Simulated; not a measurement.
Input file:

```yaml
crystal:
  lattice:
    - [1.6869558958, 0.9739644406, 6.0308538769]
    - [-1.6869558958, 0.9739644406, 6.0308538769]
    - [0.0, -1.9479288812, 6.0308538769]
  atoms:
    - { symbol: K, position: [0.0, 0.0, 0.0] }
    - { symbol: Sc, position: [0.5, 0.5, 0.5] }
    - { symbol: O, position: [0.769198875, 0.769198875, 0.769198875] }
    - { symbol: O, position: [0.230801125, 0.230801125, 0.230801125] }
basis:
  ecutwfc: 420
kpoints:
  mp_grid: { grid: [9, 9, 9] }
hamiltonian:
  xc: pbesol
scf:
  occupations: { method: gaussian, width: 0.02 }
output:
  forces: true
  stress: true
  eigenvalues: true
  populations: true
```

It can be run as
```bash
dft run input.yaml --threads 1 --pin off --backend cpu --events-out ev --progress --plain --runs-dir out  # memory cap (--max-ram) not shown
```

The calculation used DFT PBEsol, scalar-relativistic, plane waves, PAW.

Abridged output (final results; tables in files aren't shown):

```
SCF 1 converged in 6 iterations: F = -4754.898764 eV  dr2 = 5.02e-8
SCF converged after 6 iterations
Free energy (F): -4754.898764 eV
Harris-Foulkes:  -4754.898764 eV  (|F-HF|=1.10e-8)
Internal energy: -4754.898764 eV  (E = F + TS)
E sigma→0 (E₀):  -4754.898764 eV
Fermi energy:    8.179336 eV
--- Per-component energies (eV) ---
  E_band       = -243.813700
  E_kinetic    = 861.049665
  E_local      = -1967.425212  (includes V_loc(G=0)·N_el)
  E_nonlocal   = 188.713299
  E_hartree    = 684.034646
  E_xc         = -384.215983
  E_vxc        = -481.466467  (∫ρ·V_xc dr)
  E_paw        = -1995.709332  (= ΣΔE_a)
  E_vpaw       = -212.761717  (= ΣTr[D̂ρ^β])
  E_aug_tail   = 0.004773  (compensation charges beyond the density's cutoff)
  E_ewald      = -2141.658107
  E_core_change = 0.307486  (= ΣΔE_core)
  E_smearing   =  0.000000  (= −TS)
--- Forces (eV/Å), atoms counted from 1 ---
  atom   1  K      0.00000000     0.00000000     0.00000000
  atom   2  Sc     0.00000000     0.00000000     0.00000000
  atom   3  O      0.00000000     0.00000000     1.48212184
  atom   4  O      0.00000000     0.00000000    -1.48212184
--- Stress (GPa, compression-positive) ---
      -14.687914       0.000000       0.000000
        0.000000     -14.687914       0.000000
        0.000000       0.000000      -7.163730
  P = ⅓ Tr σ = -12.1799 GPa (-121.799 kbar)
--- Band table (eV; the first three rows and the last of 85) ---
  k-point 0: bands = ["-41.0828", "-21.3043", "-19.8746", "-19.6018", "-19.6018", "-9.1442", "-8.6735", "-4.5105", "-4.4247", "-4.4247", "3.9386", "4.8967", "4.8967", "6.4880", "6.4956", "6.4956", "10.8171", "10.8171", "10.8851", "11.4528"]
  k-point 1: bands = ["-41.0793", "-21.2852", "-19.8653", "-19.6390", "-19.6088", "-9.0865", "-8.6713", "-4.5503", "-4.5242", "-4.4529", "4.0950", "4.8576", "4.9500", "6.0668", "6.3805", "6.4640", "10.7532", "10.9716", "11.1479", "11.7181"]
  k-point 2: bands = ["-41.0704", "-21.2363", "-19.8424", "-19.7309", "-19.6264", "-8.9394", "-8.6745", "-4.8172", "-4.5813", "-4.5235", "4.3863", "4.7354", "5.0789", "5.3633", "6.1260", "6.3886", "10.5831", "11.3160", "11.3606", "12.2134"]
  k-point 84: bands = ["-41.0793", "-21.2896", "-19.8584", "-19.6393", "-19.6088", "-9.2552", "-8.4786", "-4.5730", "-4.5317", "-4.4532", "4.4116", "4.7049", "5.0003", "6.0373", "6.1489", "6.3006", "10.7335", "10.9963", "11.1497", "12.2717"]
--- Löwdin populations: 4 sites ---
  site symbol q [e]
     0      K      8.1909
     1     Sc      9.8108
     2      O      6.9045
     3      O      6.9045
  spilling = 0.005916 (of n_electrons = 32.000000)
```

Self-consistency was reached.

Time and hardware: the PBEsol single point behind this (4 atoms in its input) took 6.2 s on one thread (processor not recorded). The program was a development build.
